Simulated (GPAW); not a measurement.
Input of a GPAW 26.7.0 run:

File run.py:

```python
from ase import Atoms
from ase.dft.bandgap import bandgap
from ase.io import write
from ase.units import GPa
from gpaw import GPAW, PW, setup_paths

setup_paths.insert(0, '.')

atoms = Atoms(['Ga', 'Ga', 'Ti', 'Ti', 'Ti', 'Ti', 'C', 'C'],
              cell=[[3.0704554393, 0.0, 0.0],
                    [-1.5352277196, 2.6590924116, 0.0],
                    [0.0, 0.0, 13.33673191]],
              scaled_positions=[[0.6666666667, 0.3333333333, 0.25],
                                [0.3333333333, 0.6666666667, 0.75],
                                [0.3333333333, 0.6666666667, 0.41404087],
                                [0.6666666667, 0.3333333333, 0.91404087],
                                [0.6666666667, 0.3333333333, 0.58595913],
                                [0.3333333333, 0.6666666667, 0.08595913],
                                [0.0, 0.0, 0.0],
                                [0.0, 0.0, 0.5]],
              pbc=True)

calc = GPAW(mode=PW(800),
            xc='PBEsol',
            kpts={'size': (7, 7, 2), 'gamma': True},
            occupations={'name': 'fermi-dirac', 'width': 0.05},
            nbands=57,
            convergence={'density': 1e-05, 'energy': 1e-05},
            maxiter=150,
            txt='gpaw.txt')
atoms.calc = calc
energy = atoms.get_potential_energy()
forces = atoms.get_forces()
stress = atoms.get_stress()
calc.write('gs.gpw')
write('result.traj', atoms)
print(f'Energy: {energy:.6f} eV')
print('Forces (eV/A):')
print(forces.round(4))
print('Stress (GPa):', (stress / GPa).round(3))
print('Fermi level:', round(calc.get_fermi_level(), 4), 'eV')
print(f'Gap: {bandgap(calc)[0]:.4f} eV, direct: {bandgap(calc, direct=True)[0]:.4f} eV')

path = atoms.cell.bandpath('GMKGALHA,LM,KH', npoints=80, eps=1e-4)
bs_calc = calc.fixed_density(kpts=path, symmetry='off', nbands=82,
                             convergence={'bands': 'CBM+6.0', 'eigenstates': 1e-6}, txt='bands.txt')
bs = bs_calc.band_structure()
bs.write('bs.json')
print(f'Gap on the path: {bandgap(bs_calc)[0]:.4f} eV')
```

Potentials or basis: PAW data sets generated in the run's folder for this functional, pw.

Launch:

```console
$ gpaw-setup -f PBEsol C Ga Ti
$ OMP_NUM_THREADS=1 python run.py
```

Predict the largest force.

0.258 eV/Å.

What does it give for the band gap along the path?

None (metal or under the smearing width).

Estimate the pressure.

-3.3 GPa.

Levels at the corners of the path, in eV from the Fermi level:
| point | band 28 | band 29 | band 30 | band 31 | band 32 | band 33 | band 34 | band 35 |
| --- | --- | --- | --- | --- | --- | --- | --- | --- |
| Γ | -1.04 | 0.46 | 0.77 | 0.88 | 0.88 | 0.90 | 0.90 | 1.78 |
| M | -2.10 | -1.31 | -1.23 | -0.75 | -0.73 | 2.09 | 2.15 | 2.45 |
| K | -1.10 | -0.99 | -0.99 | -0.87 | -0.87 | 0.04 | 1.22 | 1.70 |
| Γ | -1.04 | 0.46 | 0.77 | 0.88 | 0.88 | 0.90 | 0.90 | 1.78 |
| A | -1.55 | 0.64 | 0.64 | 0.89 | 0.89 | 0.89 | 0.89 | 1.82 |
| L | -2.34 | -1.26 | -1.26 | -0.74 | -0.74 | 2.27 | 2.27 | 2.33 |
| H | -1.50 | -1.07 | -1.07 | -0.77 | -0.77 | 0.61 | 0.61 | 1.60 |
| A | -1.55 | 0.64 | 0.64 | 0.89 | 0.89 | 0.89 | 0.89 | 1.82 |
| L | -2.34 | -1.26 | -1.26 | -0.74 | -0.74 | 2.27 | 2.27 | 2.33 |
| M | -2.10 | -1.31 | -1.23 | -0.75 | -0.73 | 2.09 | 2.15 | 2.45 |
| K | -1.10 | -0.99 | -0.99 | -0.87 | -0.87 | 0.04 | 1.22 | 1.70 |
| H | -1.50 | -1.07 | -1.07 | -0.77 | -0.77 | 0.61 | 0.61 | 1.60 |

Run time: the PBEsol band structure behind this (8 atoms in its input) took 12 min (wall time) on one thread of Arm Neoverse V1. The host was shared with other jobs.
